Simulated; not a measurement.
Relaxed bulk SnS₂, space group P-3m1 (No. 164):

Space group P-3m1 (No. 164). a = 3.651 Å, b = 3.651 Å, c = 6.059 Å, α = 90.00°, β = 90.00°, γ = 120.00°
```csv
atom,site,symmetry,x,y,z
Sn,1a,-3m.,0.0000,0.0000,0.0000
S,2d,3m.,0.6667,0.3333,0.2432
```

Theory: DFT PBEsol, scalar-relativistic, plane waves, PAW. Cutoff 420 eV, k spacing 0.19 to 0.25 Å⁻¹, dipole correction; no spin polarisation.

Slabs with different planes and terminations (top/bottom plane) are cut from it in 1×1 cells and relaxed. Each holds whole formula units counted by Sn and an excess Δn of S (negative: a deficit); ΔE is its energy over those formula units in the bulk and the excess in the standard state of S. The formation energy of SnS₂ is -1.268 eV a formula unit (uncorrected), so Δμ(S) runs from -0.634 eV to 0 if no other compound intervenes.

```
                   slab A (Å²)  Δn(S)  ΔE (eV)
      (101) S/S, Sn5S10   24.95      0    1.155
      (111) S/S, Sn7S14   40.02      0    2.674
       (100) S/S, Sn4S8   22.12      0    1.156
     (100) Sn/Sn, Sn4S6   22.12  -2.00    1.426
(110) SnS2/SnS2, Sn7S14   38.32      0    2.639
      (102) S/S, Sn6S12   31.98      0    1.181
       (001) S/S, Sn3S6   11.55      0    0.028
```

Problem. Work out each slab's surface energy at the S-rich and S-poor ends.

Solution. γ = [ΔE − Δn·Δμ(S)]/(2A) × 16.02 J/m² per eV/Å², the mean of both faces:

```csv
slab,S-rich (J/m²),S-poor (J/m²)
"(101) S/S, Sn5S10",0.37,0.37
"(111) S/S, Sn7S14",0.54,0.54
"(100) S/S, Sn4S8",0.42,0.42
"(100) Sn/Sn, Sn4S6",0.52,0.06
"(110) SnS2/SnS2, Sn7S14",0.55,0.55
"(102) S/S, Sn6S12",0.30,0.30
"(001) S/S, Sn3S6",0.02,0.02
```

Problem. Does the lowest surface change with the conditions?

Solution. No: among these slabs (001) S/S, Sn3S6 is lowest at both ends, and since each γ is a straight line in Δμ, throughout the range.

Only the planes named were cut, so another facet can lie lower still. Reconstructions in larger cells weren't sought.

The basal (001) surface is cheapest because cleavage there separates S–Sn–S layers without breaking Sn–S bonds; every other cut severs the layers. Its 0.02 J/m² is nonetheless too low for a real van der Waals crystal, most likely because the semilocal functional lacks long-range dispersion. The preference for basal cleavage is credible, its absolute cost is not.

Among the stoichiometric steep facets, the energy follows the layer edges. (100), (101) and (102) have nearly equal ΔE per cell, so their different γ mainly reflects how densely the same type of edge is packed. (110) and (111) form a second such pair, with an edge that costs more per unit length.

The sulfur-deficient (100) slab has the composition of Sn₂S₃, which suggests that reduction towards Sn(II) compensates for the missing sulfur. Its drop to 0.06 J/m² should not be read as an accessible equilibrium value, however, since the known compounds SnS and Sn₂S₃ cut off the sulfur-poor range before elemental tin forms.

Cost: 18 of the runs behind this (inputs of 2 to 32 atoms) needed 3.9 s to 9.5 min of wall time each (median 43 s), on 1 to 8 threads of various AMD EPYC and Intel Xeon processors (where recorded). Of these: PBEsol cell relaxation (3 atoms), 3.9 s on 4 threads; PBEsol single point (8 runs, 3 to 21 atoms), 14 s to 1.8 min each on 1 to 2 threads; PBEsol relaxation (7 runs, 9 to 21 atoms), 25 s to 9.5 min each on 1 to 2 threads. Launch command of the longest: `dft run input.yaml --threads 1 --pin off --max-ram 2560MiB --backend cpu --events-out ev --progress --plain --runs-dir out`. The times give a sense of scale, and aren't a controlled comparison. Some hosts were shared, so the times are rough. The program was a development build.
